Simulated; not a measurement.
## Computed properties of GeS2

```yaml
crystal:
  lattice:
    - [-2.74000, 2.74000, 4.57150]
    - [2.74000, -2.74000, 4.57150]
    - [2.74000, 2.74000, -4.57150]
  atoms:
    - { symbol: Ge, position: [0.00000, 0.00000, 0.00000] }
    - { symbol: Ge, position: [0.75000, 0.25000, 0.50000] }
    - { symbol: S, position: [0.37500, 0.36370, 0.48870] }
    - { symbol: S, position: [0.63630, 0.12500, 0.01130] }
    - { symbol: S, position: [0.87500, 0.88630, 0.51130] }
    - { symbol: S, position: [0.11370, 0.62500, 0.98870] }
```

Atom numbers follow the list: Ge1, Ge2, S3, S4, S5, S6.

The cell is COD entry 1528803, as deposited and not checked against the literature; nothing was relaxed.

Levels of theory: DFT, PBE, all-electron LAPW, scalar-relativistic; DFT, PBE, PAW with the program's default frozen-core files, scalar-relativistic.

For LAPW: a Γ-centred 4×4×5 k mesh, Fermi–Dirac smearing of 0.03 eV, basis error target 0.5 meV/atom, no spin polarisation; this mesh doesn't keep the crystal's whole symmetry, which leaves small spurious terms. PAW takes a cutoff of 420 eV at this cell. The runs share mesh, smearing and spin set-up. Values come from LAPW unless marked.

| Quantity | Value |
| --- | --- |
| Stress xx, yy, zz (compression positive) | 4.84, 4.84, 3.90 GPa |
| Löwdin charges (with 0.37 e of the cell spilling out of the atomic basis, so their sizes and signs hang on that basis) | Ge1 0.60, S3 -0.21 e |
| Pressure at this cell | 4.53 GPa |
| Band gap | 2.53 eV, indirect from Γ to M (0.5, 0.5, -0.5) |
| Smallest direct gap on the path | 2.80 eV |
| Volume per atom | 22.88 Å³ |

(1) Bader charges (from the PAW run): what does the calculation give?

(2) Largest force: what does the calculation give?

Results:

(1) Ge1 +1.34, S3 -0.67 e.

(2) 0.459 eV/Å on S4.

Time and hardware: of two timed runs behind this (inputs of 6 atoms), the shorter took 87 s of wall time and the longer 4.6 min, on 2 threads (processor not recorded). The program was a development build.
